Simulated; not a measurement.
The system is CaCl2.

```xyz
6
Lattice="6.4052 0.0000 0.0000 0.0000 6.4052 0.0000 0.0000 0.0000 4.1843" Properties=species:S:1:pos:R:3 pbc="T T T"
Ca    0.0000    0.0000    0.0000
Ca    3.2026    3.2026    2.0922
Cl    1.2605    5.1447    2.0922
Cl    1.9421    1.9421    0.0000
Cl    5.1447    1.2605    2.0922
Cl    4.4631    4.4631    0.0000
```

The cell comes from a database or a generator and needn't be the stable form of this composition.

* Program: an electronic-structure code
* Task: relaxation of cell and atoms
* Functional: LDA
* Potentials or basis: built-in PAW
* Cutoff: 420 eV (not typed: the program's choice for these potentials)
* k mesh: 4 × 4 × 7
* Occupations: fermi-dirac, width 0.05 eV
* Spin: no spin polarisation

At the start: volume 28.61 Å³/atom.

How do energy, volume and symmetry change on relaxing?

It ends after 5 steps and the volume is 26.37 Å³/atom (-7.8 %); space group P4_2/mnm (No. 136, to 0.05 Å).

The path:
```tsv
step	energy change (eV)	largest force (eV/Å)	volume (Å³)
1	0.0000	0.0810	171.67
2	-0.1265	0.0635	157.03
3	-0.1288	0.0157	158.36
4	-0.1289	0.0001	158.22
5	-0.1287	0.0001	158.22
```

Final structure:
```yaml
crystal:
  lattice:
    - [6.23693, 0.00000, 0.00000]
    - [0.00000, 6.23693, 0.00000]
    - [0.00000, 0.00000, 4.06749]
  atoms:
    - { symbol: Ca, position: [0.00000, 0.00000, 0.00000] }
    - { symbol: Ca, position: [0.50000, 0.50000, 0.50000] }
    - { symbol: Cl, position: [0.19719, 0.80281, 0.50000] }
    - { symbol: Cl, position: [0.30281, 0.30281, 0.00000] }
    - { symbol: Cl, position: [0.80281, 0.19719, 0.50000] }
    - { symbol: Cl, position: [0.69719, 0.69719, 0.00000] }
```

Caveat: the plane-wave basis is chosen anew once the cell has moved, so the energies of steps on either side of that aren't comparable; the PAW data sets come from PBE, with cores solved anew for the run's functional, which leaves a small shift of forces and pressure.

Cost: the LDA cell relaxation behind this (6 atoms in its input) took 66 s of wall time on 2 threads of Intel Xeon at 2.5 GHz (Skylake/Cascade Lake), with a peak memory of 0.45 GiB. Command: `dft run input.yaml --threads 2 --pin off --max-ram 5632MiB --backend cpu --events-out ev --progress --plain --runs-dir out`. The host was shared with other jobs. The program was a development build.
